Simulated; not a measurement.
## InCl: quadrupole couplings from first principles

```xyz
4
Lattice="2.1634 -6.1076 0.0000 2.1634 6.1076 0.0000 0.0000 0.0000 4.4337" Properties=species:S:1:pos:R:3 pbc="T T T"
In    2.1634    1.3400    3.3253
In    2.1634   -1.3400    1.1084
Cl    2.1634   -4.1584    1.1084
Cl    2.1634    4.1584    3.3253
```

Atoms are numbered in the order listed.

Structure from Materials Project entry mp-571555 (possibly hypothetical), not relaxed further.

Methods: DFT, r2SCAN, all-electron PAW with datasets made for the crystal, scalar-relativistic; DFT, r2SCAN, PAW with the program's default frozen-core files, scalar-relativistic.

For the crystal-made all-electron datasets (AE datasets): a Γ-centred 6×6×6 k mesh, Fermi–Dirac smearing of 0.03 eV, cutoff 240 eV (chosen by the program for this cell), no spin polarisation. PAW takes a cutoff of 500 eV at this cell (files made with PBE, cores remade for this functional). The runs share mesh, smearing and spin set-up.

Spin–orbit coupling is left out, which moves gradients at and beside heavy atoms by some per cent and at worst by a factor of two.

Vzz is the principal value of largest size of the traceless field-gradient tensor, in 10²¹ V/m², and η = (Vxx − Vyy)/Vzz with |Vzz| ≥ |Vyy| ≥ |Vxx|.

| site | site symmetry | Vzz (η), AE datasets | Vzz (η), PAW |
| --- | --- | --- | --- |
| In1 | m2m | -7.42 (η = 0.46) | -7.05 (η = 0.46) |
| Cl3 | m2m | 0.90 (η = 0.54) | 0.89 (η = 0.54) |

The Cartesian tensor at In1 from AE datasets, in 10²¹ V/m²:

```
 5.40  0.00  0.00
 0.00 -7.42  0.00
 0.00  0.00  2.02
```

(1) Taking Q(Cl-35) = -0.0817 b, what quadrupole coupling constant follows at Cl3 from AE datasets?

(2) Taking Q(In-113) = 0.76 b, what quadrupole coupling constant follows at In1 from AE datasets?

Answers

(1) Cq = eQVzz/h = 24.180 MHz × -0.0817 × (0.90) = -1.78 MHz.

(2) Cq = eQVzz/h = 24.180 MHz × 0.76 × (-7.42) = -136 MHz.

Cost: of two timed runs behind this (inputs of 4 atoms), the shorter needed 55 s of wall time and the longer 65 s, on one thread (processor not recorded). Launch command: `dft run input.yaml --threads 1 --pin off --max-ram 3072MiB --backend cpu --events-out ev --progress --plain --runs-dir out`. The program was a development build.
